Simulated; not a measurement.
**TiSi: why energy differences converge before total energies**

The calculation used DFT PBEsol, scalar-relativistic, plane waves, PAW.

```
CELL_PARAMETERS angstrom
3.79895 0.00000 0.00000
0.00000 1.80670 2.13948
0.00000 -1.80670 2.13948
ATOMIC_POSITIONS crystal
Ti 0.00000 0.04484 0.04484
Si 0.50000 0.55666 0.55666
```

| Item | Value |
| --- | --- |
| Γ-centred k-mesh | 12×16×16 |
| occupation rule | Gaussian smearing, 0.1 eV |
| spin treatment | unpolarised |

A second cell has all atoms moved and the lattice slightly strained:

```yaml
crystal:
  lattice:
    - [3.80857, -0.00309, 0.00726]
    - [0.00262, 1.81996, 2.14759]
    - [0.00556, -1.77657, 2.11095]
  atoms:
    - { symbol: Ti, position: [0.02486, 0.00059, 0.04111] }
    - { symbol: Si, position: [0.48513, 0.58434, 0.57323] }
```

It ran on a 8×10×10 mesh, another than the first cell's, which shifts the difference by nearly the same amount at every cutoff. Both were run at several values of the cutoff; energies per atom at zero smearing, errors against the largest value (600 eV), which isn't proved converged itself.

| cutoff | error, first cell (meV) | error, second cell (meV) |
| --- | --- | --- |
| 200 eV | 2839.79 | 2836.75 |
| 250 eV | 526.69 | 526.61 |
| 300 eV | 77.83 | 79.02 |
| 350 eV | 7.44 | 7.44 |
| 420 eV | 0.59 | 0.61 |

Question: At the largest value the second cell lies 74.78 meV/atom above the first. What is the error of that difference at each value, and where does each quantity come within 1 meV/atom?

Answer: The error of the difference is the second cell's error less the first's:
```
cutoff difference (meV) its error (meV)
200 eV             71.74            -3.05
250 eV             74.70            -0.09
300 eV             75.98             1.19
350 eV             74.78             0.00
420 eV             74.80             0.02
```

The first cell's total energy stays within 1 meV/atom from 420 eV on, the difference from 350 eV on. Most of the error cancels, by a factor of about 932 in the median. A missing short wave mostly misdescribes the region near each nucleus, which both cells share; what doesn't cancel comes largely from the change of volume and bonding.

Run times: 12 timed runs behind this (PBEsol single point; inputs of 2 atoms) took 9.6 to 40 s of wall time each (median 15 s), on one thread of Intel Xeon at 2.7 GHz. Launch command: `dft run input.yaml --threads 1 --pin off --max-ram 2560MiB --backend cpu --events-out ev --progress --plain --runs-dir out`. The hosts were shared, so the times are rough. The program was a development build.
